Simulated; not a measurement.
## CrAgS₂: computed properties

Level of theory: DFT PBE, scalar-relativistic, plane waves, PAW.

Cutoff 420 eV; k points 12×12×12 on the computed 4-atom cell (Γ-centred); Gaussian smearing, width 0.02 eV; collinear spin from starting moments 2.94 0 0 0 μB.

The structure is relaxed at this level of theory with its symmetry kept.

Space group R3m:H (No. 160). a = 3.543 Å, b = 3.543 Å, c = 20.366 Å, α = 90.00°, β = 90.00°, γ = 120.00°
```tsv
atom	site	symmetry	x	y	z
Cr	3a	3m	0.6667	0.3333	0.3326
Ag	3a	3m	0.6667	0.3333	0.1792
S	3a	3m	0.6667	0.3333	0.0600
S	3a	3m	0.0000	0.0000	0.2669
```

```json
{
 "Space group": "R3m (No. 160)",
 "Volume per atom": "18.45 Å³",
 "Formation energy from the elements' standard states (uncorrected)": "-0.485 eV/atom",
 "Kohn–Sham band gap": "0.81 eV",
 "Löwdin character of the top 1 eV of the valence band": "Cr 3d 58 %, S 3p 31 %",
 "Löwdin character of the lowest 1 eV of the conduction band": "Cr 3d 63 %, S 3p 18 %, unprojected 6 % (semilocal functionals without a Hubbard U place empty 3d levels too low)",
 "Bader charges (e)": "Cr (1 in the cell) 1.29, Ag (1 in the cell) 0.39, S (1 in the cell) -0.81, S (1 in the cell) -0.87",
 "Total moment": "3.00 μB per cell",
 "Site moments (μB; atoms counted from 1 over the whole cell)": "Cr (atom 1) 2.67, S (atom 3) -0.06"
}
```

The cell holds one magnetic atom, so it can only be ferromagnetic; an antiferromagnetic order may lie lower.

Only this magnetic start was tried.

Cost: 1 run of about 4.3 core-minutes, on Intel Xeon Platinum 8259CL (Skylake/Cascade Lake) (shared hosts).